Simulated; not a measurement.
The system is EuZn2As2.

```xyz
5
Lattice="4.2070 0.0000 0.0000 -2.1035 3.6434 0.0000 0.0000 0.0000 7.0876" Properties=species:S:1:pos:R:3 pbc="T T T"
Eu    0.0000    0.0000    0.0000
As    0.0000    2.4289    1.8920
As    2.1035    1.2145    5.1956
Zn    0.0000    2.4289    4.4829
Zn    2.1035    1.2145    2.6047
```

The cell is a database's computed one.

| Item | Value |
| --- | --- |
| Program | unnamed code |
| Task | relaxation of cell and atoms |
| Functional | PBE |
| Dispersion | D3(BJ) |
| Potentials or basis | built-in PAW |
| Cutoff | 420 eV (not typed: the program's choice for these potentials) |
| k mesh | 7 × 7 × 4 |
| Occupations | fermi-dirac, width 0.05 eV |
| Spin | collinear spin, ferromagnetic start |
| Starting moments | [7.0, 0.0, 0.0, 0.0, 0.0] μB |

At the start: volume 21.73 Å³/atom.

Q: Where does the relaxation end?

A: It ends after 5 steps and the volume is 20.97 Å³/atom (-3.5 %); space group P-3m1 (No. 164, to 0.05 Å); moment 6.96 μB per cell.

Step by step:
| step | energy change (eV) | largest force (eV/Å) | volume (Å³) |
| --- | --- | --- | --- |
| 1 | 0.0000 | 0.1613 | 108.64 |
| 2 | -0.0303 | 0.1964 | 103.95 |
| 3 | -0.0357 | 0.0167 | 104.88 |
| 4 | -0.0358 | 0.0067 | 104.87 |
| 5 | -0.0341 | 0.0070 | 104.87 |

Final structure:
```
CELL_PARAMETERS angstrom
4.18885 0.00000 0.00000
-2.09443 3.62765 0.00000
0.00000 0.00000 6.90142
ATOMIC_POSITIONS crystal
Eu 0.00000 0.00000 0.00000
As 0.33333 0.66667 0.26193
As 0.66667 0.33333 0.73807
Zn 0.33333 0.66667 0.63493
Zn 0.66667 0.33333 0.36507
```

Caveat: the plane-wave basis is chosen anew once the cell has moved, so the energies of steps on either side of that aren't comparable; a cell with one magnetic atom can't hold antiferromagnetic order, which such compounds often take; without U or exact exchange the f levels are misplaced, which can close gaps and shift moments and volumes; pairwise dispersion overbinds metals, which lowers pressure and volume.

Run time: the PBE+D3(BJ) cell relaxation behind this (5 atoms in its input) took 38 s on 2 threads of Intel Xeon Platinum 8488C (Sapphire Rapids), with a peak memory of 0.66 GiB. Command: `dft run input.yaml --threads 2 --pin off --max-ram 5632MiB --backend cpu --events-out ev --progress --plain --runs-dir out`. The host was shared with other jobs. The program was a development build.
